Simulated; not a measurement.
# MgTe: rattling a relaxed structure

It was relaxed at this level from a cell as deposited in COD.

These are results of DFT PBE, scalar-relativistic, plane waves, PAW, not measurements. Cutoff 420 eV; k points 6×6×4 on the computed 4-atom cell (Γ-centred); Gaussian smearing, width 0.02 eV; no spin polarisation.

The cell below (4 atoms, space group P6_3mc (No. 186)) is relaxed within its symmetry.

```xyz
4
Lattice="4.6096 0.0000 0.0000 -2.3048 3.9920 0.0000 0.0000 0.0000 7.4973" Properties=species:S:1:pos:R:3 pbc="T T T"
Mg    0.0000    2.6613   -0.0246
Mg    2.3048    1.3307    3.7240
Te    0.0000    2.6613    2.7986
Te    2.3048    1.3307    6.5473
```

For the test a repeat of it with 8 atoms (edges 4.61, 7.50, 7.98 Å) was strained at random (σ = 1.5 % a component), the atoms were moved at random (σ = 0.05 Å), and all was relaxed again on a coarse 4×2×2 mesh (in the run’s order of axes) with 0.10 eV smearing, with no symmetry imposed.

These runs have no spin–orbit coupling, which can matter for Te.

Problem. Does it come back?

Solution. It returns, within 1 meV/atom of the unmoved cell on that mesh and with the same symmetry when read at 0.1 Å (Pm at 0.01 Å, so small strains and shifts remain). No instability shows in this cell; modes of other wave vectors, which need another repeat, aren't tested.

Wall-clock times, where recorded: PBE single point (8 atoms), 7.5 s; PBE cell relaxation (2 runs, 4 to 8 atoms), 8.5 to 33 s each. They ran on one thread of Intel Xeon 6975P-C (Granite Rapids). This isn't a like-for-like benchmark. The hosts were shared with other jobs. The program was a development build.
